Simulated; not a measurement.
Notes on CoPdO2

```xyz
8
Lattice="1.4280 -0.8245 11.9661 -1.4280 0.8245 5.9831 1.4280 2.4734 0.0000" Properties=species:S:1:pos:R:3 pbc="T T T"
Pd    0.0000    0.0000    0.0000
Pd    1.4280    0.8245    5.9831
Co    0.0000    1.6489    2.9915
Co    0.0000    0.0000    8.9746
O     0.0000    0.0000    2.0130
O     1.4280    0.8245    7.9961
O     0.0000    1.6489    9.9531
O     0.0000    0.0000   15.9362
```

Method: PBE, with U_eff = 3.49 eV on Co d (all-electron-ortho-atomic projectors), collinear spin; PAW, plane waves to 420 eV, 4×7×6 Γ-centred mesh, fermi-dirac occupations (width 0.1 eV), atoms fixed.

The state carries no moments; the state need not be the lowest.

(1) Is the cell too large or too small?

(2) Are the atoms at rest?

(3) Give the Bader charges.

(4) Metal or insulator?

(5) Describe some of the short contacts.

Origin: a database entry at a rescaled volume. Caveats: the input typed no starting moments; the k mesh is coarse if the cell is a metal.

Results:

(1) The pressure is -0.4 GPa (compression positive), so with the atoms held at these fractions the cell is close to zero pressure. The principal stresses -2.6, 0.6, 0.8 GPa differ, so its shape would change too.

(2) Nearly at rest: the largest force is 0.044 eV/Å.

(3) Bader charges in e: Co +1.40, Pd +0.46, O -0.93. In the mean Co gives up most and O takes most.

(4) It is a metal, with about 1.4 states/eV a cell as the mean within 0.25 eV of the Fermi level, mostly Pd d (61 %) and O p (16 %).

(5) Co–O at 1.92 Å: least valence density 0.69 e/Å³ and ELF 0.13 there. Pd–O at 2.01 Å: least valence density 0.74 e/Å³ and ELF 0.23 there. These are pseudo-fields; inside the PAW spheres they differ from the all-electron ones.

The run behind this (8 atoms in its input) took 1.9 min on one thread (processor not recorded). The program was a development build.
